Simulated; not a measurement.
## Convergence of Nb$_{2}$N with the occupation rule

Method: DFT PBE, scalar-relativistic, plane waves, PAW.

```
Nb N
1.0
     5.33467    0.00000    0.00000
    -2.66733    4.61996    0.00000
     0.00000    0.00000    5.01212
Nb N
6 3
Direct
  0.00000 0.33417 0.75230
  0.33417 0.00000 0.75230
  0.66583 0.66583 0.75230
  0.00000 0.66583 0.24770
  0.66583 0.00000 0.24770
  0.33417 0.33417 0.24770
  0.66667 0.33333 0.50000
  0.33333 0.66667 0.50000
  0.00000 0.00000 0.00000
```

```
plane-wave cutoff : 420 eV
Γ-centred k-mesh  : 12×12×8
spin treatment    : unpolarised
```

The atoms are held and the occupation rule is swept. Energies are extrapolated to zero smearing and count from the reference run, 12×12×8 Γ-centred mesh, Gaussian smearing 0.1 eV. The cell isn't necessarily relaxed at this level. Pressure is positive in compression.

```
     rule, width (eV)  ΔE (meV/atom)  ΔF, free energy (meV/atom) P (GPa) largest change of a force component (eV/Å)
         Gaussian 0.1           0.00                        0.00    -3.10                                       0.000
        Gaussian 0.02              ?                           ?        ?                                           ?
        Gaussian 0.05          -0.02                        0.72    -3.11                                       0.002
         Gaussian 0.2           0.13                       -3.04    -3.05                                       0.012
         Gaussian 0.3              ?                           ?        ?                                           ?
     Fermi–Dirac 0.02          -0.02                        0.70    -3.11                                       0.001
     Fermi–Dirac 0.05           0.03                       -0.65    -3.09                                       0.003
      Fermi–Dirac 0.5           25.9                        -215     0.41                                       0.140
Methfessel–Paxton 0.3           0.16                        1.44    -3.12                                       0.002
            cold 0.05          -0.03                        0.94    -3.11                                       0.003
             cold 0.1              ?                           ?        ?                                           ?
             cold 0.3           0.03                        0.27    -3.09                                       0.008
          tetrahedron              ?                           ?        ?                                           ?
```

(1) Fill in the withheld rows.

## Answers

(1) The withheld rows:

```json
{"rule, width (eV)": "Gaussian 0.02", "ΔE (meV/atom)": "-0.02", "ΔF, free energy (meV/atom)": "0.92", "P (GPa)": "-3.11", "largest change of a force component (eV/Å)": "0.004"}
{"rule, width (eV)": "Gaussian 0.3", "ΔE (meV/atom)": "0.34", "ΔF, free energy (meV/atom)": "-8.33", "P (GPa)": "-2.97", "largest change of a force component (eV/Å)": "0.029"}
{"rule, width (eV)": "cold 0.1", "ΔE (meV/atom)": "-0.02", "ΔF, free energy (meV/atom)": "1.00", "P (GPa)": "-3.11", "largest change of a force component (eV/Å)": "0.002"}
{"rule, width (eV)": "tetrahedron", "ΔE (meV/atom)": "0.01", "ΔF, free energy (meV/atom)": "0.99", "P (GPa)": "-3.11", "largest change of a force component (eV/Å)": "0.004"}
```

Run times: 13 timed runs behind this (PBE single point; inputs of 9 atoms) needed 44 to 72 s of wall time each (median 47 s), on 2 threads of Intel Xeon at 2.5 GHz (Skylake/Cascade Lake). Launch command: `dft run input.yaml --threads 2 --pin off --max-ram 5120MiB --backend cpu --events-out ev --progress --plain --runs-dir out`. The hosts were shared with other jobs. The program was a development build.
